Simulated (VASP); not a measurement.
# TiSe (P6_3/mmc) in VASP: notebook

The runs below take TiSe through single point, with PBE.

Program: VASP 6.6.1. These are calculated values, not measurements. Logs are shortened: lines on timing, memory, paths and dates and some standing lists are left out, and cuts for length are marked.

### 1 The structure

Symmetry: P6_3/mmc, No. 194, hexagonal system. Conventional cell: a = 3.559 Å, b = 3.559 Å, c = 6.220 Å, α = 90.00°, β = 90.00°, γ = 120.00°. Se (site symmetry -6m2) has 6 Ti at 2.58 Å as nearest neighbours. Ti (site symmetry -3m) has 6 Se at 2.58 Å as nearest neighbours.

### 2 Single point, PBE

INCAR

```
PREC     = Accurate       # precision mode
ENCUT    = 300            # plane-wave cutoff, eV
EDIFF    = 1E-6           # SCF threshold, eV
ISMEAR   = 0              # smearing method
SIGMA    = 0.05           # smearing width, eV
LREAL    = F              # projectors in reciprocal space
LASPH    = T              # aspherical terms in the spheres
NELM     = 100            # most SCF steps
ALGO     = Normal         # electronic algorithm
ISIF     = 2              # what is computed and relaxed
LWAVE    = F              # write WAVECAR
LCHARG   = F              # write CHGCAR
GGA      = PE             # functional
ADDGRID  = F
```

KPOINTS

```
Automatic mesh
0
Gamma
  3 3 2
```

POSCAR

```
TiSe
1.0
    3.5590000000      0.0000000000      0.0000000000
   -1.7795000000      3.0821844121      0.0000000000
    0.0000000000      0.0000000000      6.2200000000
Se Ti
2 2
Direct
    0.6666666667      0.3333333333      0.7500000000
    0.3333333333      0.6666666667      0.2500000000
    0.0000000000      0.0000000000      0.5000000000
    0.0000000000      0.0000000000      0.0000000000
```

Potentials or basis: VASP PAW PBE potentials, release 64 (Se, Ti_sv).

Command:

```console
> cat potpaw_PBE.64/Se/POTCAR potpaw_PBE.64/Ti_sv/POTCAR > POTCAR
> mpirun -np 1 vasp_std > vasp.out
```

OUTCAR:

```text
PREC = Accurate
   ENCUT = 300
   EDIFF = 1E-6
   ISMEAR = 0
   LREAL = F
   LASPH = T
   NELM = 100
   ISIF = 2
   GGA = PE

 Found      6 irreducible k-points:

 Following reciprocal coordinates:
            Coordinates               Weight
  0.000000  0.000000  0.000000      1.000000
  0.333333 -0.000000  0.000000      6.000000
  0.333333  0.333333  0.000000      2.000000
  0.000000  0.000000  0.500000      1.000000
  0.333333 -0.000000  0.500000      6.000000
  0.333333  0.333333  0.500000      2.000000
   k-points           NKPTS =      6   k-points in BZ     NKDIM =      6   number of bands    NBANDS=     22
   number of dos      NEDOS =    301   number of ions     NIONS =      4
   total plane-waves  NPLWV =  14400
   dimension x,y,z NGX =    20 NGY =   20 NGZ =   36
   dimension x,y,z NGXF=    40 NGYF=   40 NGZF=   72
   ions per type =               2   2
   NGX,Y,Z   is equivalent  to a cutoff of   9.34,  9.34,  9.62 a.u.
   NGXF,Y,Z  is equivalent  to a cutoff of  18.68, 18.68, 19.24 a.u.
 SYSTEM =  unknown system
   PREC   = accura    normal or accurate (medium, high low for compatibility)
   ISTART =      0    job   : 0-new  1-cont  2-samecut
   ICHARG =      2    charge: 1-file 2-atom 10-const
   ISPIN  =      1    spin polarized calculation?
   LNONCOLLINEAR =      F non collinear calculations
   LSORBIT =      F    spin-orbit coupling
   LASPH  =      T    aspherical Exc in radial PAW
   ENCUT  =  300.0 eV  22.05 Ry    4.70 a.u.   5.03  5.03  8.78*2*pi/ulx,y,z
   NELM   =    100;   NELMIN=  2; NELMDL= -5     # of ELM steps
   EDIFF  = 0.1E-05   stopping-criterion for ELM
[... 18 lines left out ...]
     AMIX     =   0.40;   BMIX     =  1.00
     AMIX_MAG =   1.60;   BMIX_MAG =  1.00
  volume/ion in A,a.u.               =      17.06       115.11
  Fermi-wavevector in a.u.,A,eV,Ry     =   1.322868  2.499859 23.809937  1.749981
  Thomas-Fermi vector in A             =   2.452518
   LORBIT       =      0    0 simple, 1 ext, 2 COOP (PROOUT), +10 PAW based schemes
   GGA     = PE    functional components
[... 5 lines left out ...]
 non-spin polarized calculation
 Gauss-broadening in eV      SIGMA  =   0.05
  energy-cutoff  :      300.00
  volume of cell :       68.23
 maximum number of plane-waves:       825
 NGX is ok and might be reduce to    20
   NGX =  9   NGY =  9   NGZ = 17

 number of electron      36.0000017 magnetization

 Free energy of the ion-electron system (eV)
  ---------------------------------------------------
  ext. energy  EPLUGINS =         0.00000000
  ---------------------------------------------------
  free energy    TOTEN  =       -26.75313762 eV

  energy without entropy =      -26.74245720  energy(sigma->0) =      -26.74779741

 E-fermi :   8.9401     XC(G=0): -11.3235

 val. band max:        8.9313307713   @ k =   0.0000   0.0000   0.5000
 cond. band min:       8.9679426680   @ k =   0.0000   0.0000   0.5000
 fundamental gap:      0.0366118966
 Fermi energy:         8.9400813487

 k-point     1 :       0.0000    0.0000    0.0000
  band No.  band energies     occupation
      1     -48.5310      2.00000
      2     -48.5104      2.00000
      3     -24.9615      2.00000
      4     -24.8450      2.00000
      5     -24.8450      2.00000
      6     -24.8205      2.00000
[... 14 lines left out ...]
     21       8.4309      2.00000
     22       9.9974      0.00000

 k-point     2 :       0.3333   -0.0000    0.0000
  band No.  band energies     occupation
      1     -48.5253      2.00000
      2     -48.5049      2.00000
      3     -24.9409      2.00000
      4     -24.9195      2.00000
      5     -24.8838      2.00000
      6     -24.8623      2.00000
[... 14 lines left out ...]
     21       9.9129      0.00000
     22       9.9732      0.00000

 k-point     3 :       0.3333    0.3333    0.0000
  band No.  band energies     occupation
      1     -48.5224      2.00000
      2     -48.5022      2.00000
      3     -24.9297      2.00000
      4     -24.9143      2.00000
      5     -24.9143      2.00000
      6     -24.8790      2.00000
[... 14 lines left out ...]
     21       9.3639      0.00000
     22      10.3185      0.00000

 k-point     4 :       0.0000    0.0000    0.5000
  band No.  band energies     occupation
      1     -48.5207      2.00000
      2     -48.5207      2.00000
      3     -24.8473      2.00000
      4     -24.8473      2.00000
      5     -24.8328      2.00000
      6     -24.8328      2.00000
[... 14 lines left out ...]
     21       8.9679      0.43067
     22       8.9679      0.43067

 k-point     5 :       0.3333   -0.0000    0.5000
  band No.  band energies     occupation
      1     -48.5152      2.00000
      2     -48.5152      2.00000
      3     -24.9024      2.00000
      4     -24.9024      2.00000
      5     -24.8487      2.00000
      6     -24.8487      2.00000
[... 14 lines left out ...]
     21      10.0018      0.00000
     22      10.0018      0.00000

 k-point     6 :       0.3333    0.3333    0.5000
  band No.  band energies     occupation
      1     -48.5123      2.00000
      2     -48.5123      2.00000
      3     -24.8982      2.00000
      4     -24.8982      2.00000
      5     -24.8947      2.00000
      6     -24.8947      2.00000
[... 14 lines left out ...]
     21      10.3209      0.00000
     22      10.3349      0.00000

------------------------ aborting loop because EDIFF is reached ----------------------------------------

  FORCE on cell =-STRESS in cart. coord.  units (eV):
  Direction    XX          YY          ZZ          XY          YZ          ZX
  --------------------------------------------------------------------------------------
  -------------------------------------------------------------------------------------
  Total        0.1522611      0.1522611      5.7462553      0.0000000      0.0000000     -0.0000000
  in kB        3.5753831      3.5753831    134.9331038      0.0000000      0.0000000     -0.0000000
  external PRESSURE =      47.3612900 kB  Pullay stress =       0.0000000 kB

 VOLUME and BASIS-vectors are now :
 -----------------------------------------------------------------------------
  energy-cutoff  :      300.00
  volume of cell :       68.23
      direct lattice vectors                 reciprocal lattice vectors
     3.559000000  0.000000000  0.000000000     0.280977803  0.162222610  0.000000000
    -1.779500000  3.082184412  0.000000000     0.000000000  0.324445220  0.000000000
     0.000000000  0.000000000  6.220000000     0.000000000  0.000000000  0.160771704

 POSITION                                       TOTAL-FORCE (eV/Angst)
 -----------------------------------------------------------------------------------
      1.77950      1.02739      4.66500         0.000000      0.000000      0.000000
     -0.00000      2.05479      1.55500        -0.000000     -0.000000      0.000000
      0.00000      0.00000      3.11000        -0.000000      0.000000      0.000000
      0.00000      0.00000      0.00000        -0.000000      0.000000      0.000000
 -----------------------------------------------------------------------------------
    total drift:                               -0.000000      0.000000     -0.000000

  FREE ENERGIE OF THE ION-ELECTRON SYSTEM (eV)
  ---------------------------------------------------
  free  energy   TOTEN  =       -26.7531376242 eV

  energy  without entropy=      -26.7424572005  energy(sigma->0) =      -26.74779741
```

Wall time 13 s (1 thread of AMD EPYC 7R43 (Zen 3), shared host); peak memory 0.09 GiB.

These settings aren't checked as converged: the numbers below hold their error.

What came out:

```yaml
Free_energy: -26.7531 eV
Band_gap_on_the_k_mesh: none (metal or under the smearing width)
```

Caveat: the k mesh is coarse (spacing up to 0.68 Å⁻¹), so the values aren't converged; the cutoff is under 1.25 times the usual one of these potentials, so pressure, stress and relaxed cells hold a basis-set (Pulay) error.

### 3 Single point, PBE

INCAR: that of step 2 with these lines changed.

```diff
@@ -1,3 +1,3 @@
 PREC     = Accurate       # precision mode
-ENCUT    = 300            # plane-wave cutoff, eV
+ENCUT    = 350            # plane-wave cutoff, eV
 EDIFF    = 1E-6           # SCF threshold, eV
```

KPOINTS is that of step 2.

POSCAR is that of step 2.

Potentials or basis: VASP PAW PBE potentials, release 64 (Se, Ti_sv).

Command:

```console
> cat potpaw_PBE.64/Se/POTCAR potpaw_PBE.64/Ti_sv/POTCAR > POTCAR
> mpirun -np 1 vasp_std > vasp.out
```

OUTCAR:

```text
PREC = Accurate
   ENCUT = 350
   EDIFF = 1E-6
   ISMEAR = 0
   LREAL = F
   LASPH = T
   NELM = 100
   ISIF = 2
   GGA = PE

 Found      6 irreducible k-points:

 Following reciprocal coordinates:
            Coordinates               Weight
  0.000000  0.000000  0.000000      1.000000
  0.333333 -0.000000  0.000000      6.000000
  0.333333  0.333333  0.000000      2.000000
  0.000000  0.000000  0.500000      1.000000
  0.333333 -0.000000  0.500000      6.000000
  0.333333  0.333333  0.500000      2.000000
   k-points           NKPTS =      6   k-points in BZ     NKDIM =      6   number of bands    NBANDS=     22
   number of dos      NEDOS =    301   number of ions     NIONS =      4
   total plane-waves  NPLWV =  23040
   dimension x,y,z NGX =    24 NGY =   24 NGZ =   40
   dimension x,y,z NGXF=    48 NGYF=   48 NGZF=   80
   ions per type =               2   2
   NGX,Y,Z   is equivalent  to a cutoff of  11.21, 11.21, 10.69 a.u.
   NGXF,Y,Z  is equivalent  to a cutoff of  22.42, 22.42, 21.38 a.u.
 SYSTEM =  unknown system
   PREC   = accura    normal or accurate (medium, high low for compatibility)
   ISTART =      0    job   : 0-new  1-cont  2-samecut
   ICHARG =      2    charge: 1-file 2-atom 10-const
   ISPIN  =      1    spin polarized calculation?
   LNONCOLLINEAR =      F non collinear calculations
   LSORBIT =      F    spin-orbit coupling
   LASPH  =      T    aspherical Exc in radial PAW
   ENCUT  =  350.0 eV  25.72 Ry    5.07 a.u.   5.43  5.43  9.49*2*pi/ulx,y,z
   NELM   =    100;   NELMIN=  2; NELMDL= -5     # of ELM steps
   EDIFF  = 0.1E-05   stopping-criterion for ELM
[... 18 lines left out ...]
     AMIX     =   0.40;   BMIX     =  1.00
     AMIX_MAG =   1.60;   BMIX_MAG =  1.00
  volume/ion in A,a.u.               =      17.06       115.11
  Fermi-wavevector in a.u.,A,eV,Ry     =   1.322868  2.499859 23.809937  1.749981
  Thomas-Fermi vector in A             =   2.452518
   LORBIT       =      0    0 simple, 1 ext, 2 COOP (PROOUT), +10 PAW based schemes
   GGA     = PE    functional components
[... 5 lines left out ...]
 non-spin polarized calculation
 Gauss-broadening in eV      SIGMA  =   0.05
  energy-cutoff  :      350.00
  volume of cell :       68.23
 maximum number of plane-waves:      1039
 NGX is ok and might be reduce to    24
   NGX = 11   NGY = 11   NGZ = 19

 number of electron      36.0000035 magnetization

 Free energy of the ion-electron system (eV)
  ---------------------------------------------------
  ext. energy  EPLUGINS =         0.00000000
  ---------------------------------------------------
  free energy    TOTEN  =       -26.75239539 eV

  energy without entropy =      -26.74168175  energy(sigma->0) =      -26.74703857

 E-fermi :   8.9369     XC(G=0): -11.3229

 val. band max:        8.9282464657   @ k =   0.0000   0.0000   0.5000
 cond. band min:       8.9643379829   @ k =   0.0000   0.0000   0.5000
 fundamental gap:      0.0360915172
 Fermi energy:         8.9368800716

 k-point     1 :       0.0000    0.0000    0.0000
  band No.  band energies     occupation
      1     -48.5459      2.00000
      2     -48.5250      2.00000
      3     -24.9709      2.00000
      4     -24.8544      2.00000
      5     -24.8544      2.00000
      6     -24.8302      2.00000
[... 14 lines left out ...]
     21       8.4279      2.00000
     22       9.9936      0.00000

 k-point     2 :       0.3333   -0.0000    0.0000
  band No.  band energies     occupation
      1     -48.5396      2.00000
      2     -48.5195      2.00000
      3     -24.9495      2.00000
      4     -24.9280      2.00000
      5     -24.8922      2.00000
      6     -24.8709      2.00000
[... 14 lines left out ...]
     21       9.9098      0.00000
     22       9.9696      0.00000

 k-point     3 :       0.3333    0.3333    0.0000
  band No.  band energies     occupation
      1     -48.5370      2.00000
      2     -48.5163      2.00000
      3     -24.9377      2.00000
      4     -24.9225      2.00000
      5     -24.9225      2.00000
      6     -24.8868      2.00000
[... 14 lines left out ...]
     21       9.3609      0.00000
     22      10.3124      0.00000

 k-point     4 :       0.0000    0.0000    0.5000
  band No.  band energies     occupation
      1     -48.5355      2.00000
      2     -48.5355      2.00000
      3     -24.8558      2.00000
      4     -24.8558      2.00000
      5     -24.8423      2.00000
      6     -24.8423      2.00000
[... 14 lines left out ...]
     21       8.9643      0.43738
     22       8.9643      0.43738

 k-point     5 :       0.3333   -0.0000    0.5000
  band No.  band energies     occupation
      1     -48.5295      2.00000
      2     -48.5295      2.00000
      3     -24.9107      2.00000
      4     -24.9107      2.00000
      5     -24.8575      2.00000
      6     -24.8575      2.00000
[... 14 lines left out ...]
     21       9.9978      0.00000
     22       9.9978      0.00000

 k-point     6 :       0.3333    0.3333    0.5000
  band No.  band energies     occupation
      1     -48.5267      2.00000
      2     -48.5267      2.00000
      3     -24.9065      2.00000
      4     -24.9065      2.00000
      5     -24.9031      2.00000
      6     -24.9031      2.00000
[... 14 lines left out ...]
     21      10.3145      0.00000
     22      10.3246      0.00000

------------------------ aborting loop because EDIFF is reached ----------------------------------------

  FORCE on cell =-STRESS in cart. coord.  units (eV):
  Direction    XX          YY          ZZ          XY          YZ          ZX
  --------------------------------------------------------------------------------------
  -------------------------------------------------------------------------------------
  Total        0.0846405      0.0846405      5.6727252      0.0000000      0.0000000     -0.0000000
  in kB        1.9875209      1.9875209    133.2064756      0.0000000      0.0000000     -0.0000000
  external PRESSURE =      45.7271725 kB  Pullay stress =       0.0000000 kB

 VOLUME and BASIS-vectors are now :
 -----------------------------------------------------------------------------
  energy-cutoff  :      350.00
  volume of cell :       68.23
      direct lattice vectors                 reciprocal lattice vectors
     3.559000000  0.000000000  0.000000000     0.280977803  0.162222610  0.000000000
    -1.779500000  3.082184412  0.000000000     0.000000000  0.324445220  0.000000000
     0.000000000  0.000000000  6.220000000     0.000000000  0.000000000  0.160771704

 POSITION                                       TOTAL-FORCE (eV/Angst)
 -----------------------------------------------------------------------------------
      1.77950      1.02739      4.66500         0.000000      0.000000      0.000000
     -0.00000      2.05479      1.55500        -0.000000     -0.000000      0.000000
      0.00000      0.00000      3.11000        -0.000000      0.000000      0.000000
      0.00000      0.00000      0.00000        -0.000000      0.000000      0.000000
 -----------------------------------------------------------------------------------
    total drift:                               -0.000000      0.000000     -0.000000

  FREE ENERGIE OF THE ION-ELECTRON SYSTEM (eV)
  ---------------------------------------------------
  free  energy   TOTEN  =       -26.7523953901 eV

  energy  without entropy=      -26.7416817498  energy(sigma->0) =      -26.74703857
```

It took 21 s on 1 thread of AMD EPYC 7R43 (Zen 3), shared host; peak memory 0.11 GiB.

The run converged, but some of its settings lie outside the range that counts as converged, so its numbers aren't taken as properties of the crystal.

What came out:

```
Free energy            : -26.7524 eV
Pressure               : 4.6 GPa
Band gap on the k mesh : none (metal or under the smearing width)
```

Caveat: the k mesh is coarse (spacing up to 0.68 Å⁻¹), so the values aren't converged.

### 4 Single point, PBE

INCAR: that of step 3 with these lines changed.

```diff
@@ -1,3 +1,3 @@
 PREC     = Accurate       # precision mode
-ENCUT    = 350            # plane-wave cutoff, eV
+ENCUT    = 400            # plane-wave cutoff, eV
 EDIFF    = 1E-6           # SCF threshold, eV
```

KPOINTS is that of step 3.

POSCAR is that of step 3.

Command:

```console
> cat potpaw_PBE.64/Se/POTCAR potpaw_PBE.64/Ti_sv/POTCAR > POTCAR
> mpirun -np 1 vasp_std > vasp.out
```

Run time: 17 s. Hardware: 1 thread of AMD EPYC 7R43 (Zen 3), shared host; peak memory 0.12 GiB.

These settings aren't checked as converged: the numbers below hold their error.

What came out:

- Free energy: -26.7568 eV
- Pressure: 4.6 GPa
- Band gap on the k mesh: none (metal or under the smearing width)

Caveat: the k mesh is coarse (spacing up to 0.68 Å⁻¹), so the values aren't converged.

### 5 The reference run

An earlier run on the cell as given: functional PBEsol; potentials or basis VASP PAW PBE potentials, release 64 (Se, Ti_sv); cutoff 520 eV; k mesh 9 × 9 × 5; occupations fermi-dirac, width 0.05 eV; no spin polarisation.

* Pressure: -0.4 GPa
* Band gap on the k mesh: none (metal or under the smearing width)
